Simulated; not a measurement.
Set up this calculation, as the native input.

| Quantity | Value |
| --- | --- |
| Task | relaxation of cell and atoms |
| Functional | PBEsol |
| Potentials or basis | built-in PAW |
| Cutoff | 420 eV (not typed: the program's choice for these potentials) |
| k mesh | 9 × 9 × 5 |
| Occupations | fermi-dirac, width 0.05 eV |
| Spin | collinear spin, ferromagnetic start |
| Starting moments | [0.0, 0.0, 3.0] μB |

CrSe2:

```
Se Cr
1.0
     3.52807    0.00000    0.00000
    -1.76403    3.05539    0.00000
     0.00000    0.00000    5.77303
Se Cr
2 1
Direct
  0.33333 0.66667 0.24715
  0.66667 0.33333 0.75285
  0.00000 0.00000 0.00000
```

The cell comes from a database or a generator and needn't be the stable form of this composition.

These files were run (other wordings do the same):

input.yaml

```yaml
crystal:
  lattice:
    - [3.5280658036, 0.0, 0.0]
    - [-1.7640329018, 3.0553946121, 0.0]
    - [0.0, 0.0, 5.7730268628]
  atoms:
    - { symbol: Se, position: [0.3333333333, 0.6666666667, 0.24714899] }
    - { symbol: Se, position: [0.6666666667, 0.3333333333, 0.75285101] }
    - { symbol: Cr, position: [0.0, 0.0, 0.0], spin: 3.0 }
hamiltonian:
  xc: pbesol
  pseudopotentials: { kind: paw }
magnetization:
  spin_polarized: true
kpoints:
  mp_grid: { grid: [9, 9, 5] }
scf:
  occupations: { method: fermi_dirac, width: 0.05 }
output:
  forces: true
  stress: true
relax:
  f_tol: 0.01
  max_steps: 40
  cell: { stress_tol: 0.05 }
```

Potentials or basis: built-in PAW.

Launch:

```console
$ dft run input.yaml --threads 2 --pin off --max-ram 5632MiB --backend cpu --events-out ev --progress --plain --runs-dir out
```

Results of the run:

The relaxed volume is 19.12 Å³/atom and the relaxed cell is a = 3.439 Å, b = 3.439 Å, c = 5.600 Å, α = 90.00°, β = 90.00°, γ = 120.00°. The space group after relaxing (to 0.05 Å) is P-3m1 (No. 164) and the energy gained by relaxing is 18.6 meV/atom. The ionic steps are 7, the pressure after relaxing is 0.0 GPa and the net moment is 2.16 μB per cell. The absolute moment is 2.94 μB per cell and the site moments are Se -0.14; Cr +2.29 μB.

Caveat: the plane-wave basis is chosen anew once the cell has moved, so the energies of steps on either side of that aren't comparable; this functional lacks dispersion, which binds the layers, so the pressure and a relaxed spacing across them are unreliable; a cell with one magnetic atom can't hold antiferromagnetic order, which such compounds often take; the PAW data sets come from PBE, with cores solved anew for the run's functional, which leaves a small shift of forces and pressure.

Run time: 18 s on 2 threads of Intel(R) Xeon(R) 6975P-C (Granite Rapids) (shared host), peak memory 0.52 GiB.
